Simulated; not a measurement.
# YCo2Ge2 (I4/mmm): equation of state

One table from this session's results is given with a row withheld; the runs are named, their logs left out.

Method: DFT PBE, scalar-relativistic, plane waves, PAW.

These runs use a low cutoff (300 eV) and a coarse mesh on purpose, to show what cheap settings give: their numbers aren't properties of the material.

## The structure to begin with

Symmetry: I4/mmm, No. 139, tetragonal system. The conventional cell has a = 3.949 Å, b = 3.949 Å, c = 10.169 Å, α = 90.00°, β = 90.00°, γ = 90.00°. Y (site symmetry 4/mmm) is surrounded by 8 Ge at 3.08 Å and 8 Co at 3.22 Å. Co (site symmetry -4m2) has 4 Ge at 2.33 Å as nearest neighbours. Ge (site symmetry 4mm) is surrounded by 4 Co at 2.33 Å and 1 Ge at 2.61 Å.

Coordinates:

```
Y Co Ge
1.0
    -1.97455    1.97455    5.08458
     1.97455   -1.97455    5.08458
     1.97455    1.97455   -5.08458
Y Co Ge
1 2 2
Cartesian
  0.0000 0.0000 0.0000
  0.0000 1.9746 2.5423
  1.9746 0.0000 2.5423
  0.0000 0.0000 6.3871
  0.0000 0.0000 3.7820
```

An earlier run at PBE left this cell at 15.859 Å³/atom and 0.00 GPa (6×6×6 mesh).

Volume factors to run: 0.980, 1.020, 0.960, 1.040.

The first run:

File input.yaml:

```yaml
crystal:
  lattice:
    - [-1.9613002236, 1.9613002236, 5.0504505937]
    - [1.9613002236, -1.9613002236, 5.0504505937]
    - [1.9613002236, 1.9613002236, -5.0504505937]
  atoms:
    - { symbol: "Y", position: [0.0, 0.0, 0.0] }
    - { symbol: Co, position: [0.75, 0.25, 0.5] }
    - { symbol: Co, position: [0.25, 0.75, 0.5] }
    - { symbol: Ge, position: [0.6280887883, 0.6280887883, 0.0] }
    - { symbol: Ge, position: [0.3719112117, 0.3719112117, 0.0] }
basis:
  ecutwfc: 300
  ecutrho_ratio: 4
kpoints:
  mp_grid: { grid: [6, 6, 6] }
hamiltonian:
  xc: pbe
scf:
  occupations: { method: gaussian, width: 0.05 }
output:
  forces: true
  stress: true
  eigenvalues: true
relax:
  f_tol: 0.01
  max_steps: 40
  cell: { stress_tol: 0.1, fix: [volume] }
```

On the command line:

```bash
> dft run input.yaml --threads 1 --pin off --max-ram 2560MiB --backend cpu --events-out ev --progress --plain --runs-dir out
```

Among the steps run: Scaling the volume by 0.980; Volume × 1.020; At 0.960 of the relaxed volume; Scaling the volume by 1.040.

One table of the session follows, with a row left open; its other results are not shown here.

It belongs to the step «Energy and pressure against volume». 

| volume (Å³/atom) | energy (meV/atom) | pressure (GPa) |
| --- | --- | --- |
| 15.225 | 13.49 | 5.54 |
| 15.542 | 5.95 | 2.64 |
| 15.859 | 0.00 | 0.00 |
| 16.176 | ? | ? |
| 16.494 | 12.27 | -4.46 |

Estimate the missing values for volume (Å³/atom) = 16.176.

Worked estimate for «energy (meV/atom)». A straight line through the neighbours (15.859, 0.00) and (16.494, 12.27) gives 0.00 + (12.27 − 0.00) × (16.176 − 15.859) / (16.494 − 15.859) = 6.13; a parabola fitted to 3 rows on both sides gives 2.09.

The run gave: energy (meV/atom): 3.55; pressure (GPa): -2.40. In «energy (meV/atom)» the line misses by +2.58 and the parabola by -1.46.

Caveats from the session: Warnings in the runs' records: cutoff below recommended.

Cost: 5 of the runs behind this (inputs of 5 atoms) took 23 to 74 s of wall time each (median 52 s), on one thread of Arm Neoverse V2. The hosts were shared, so the times are rough. The program was a development build.
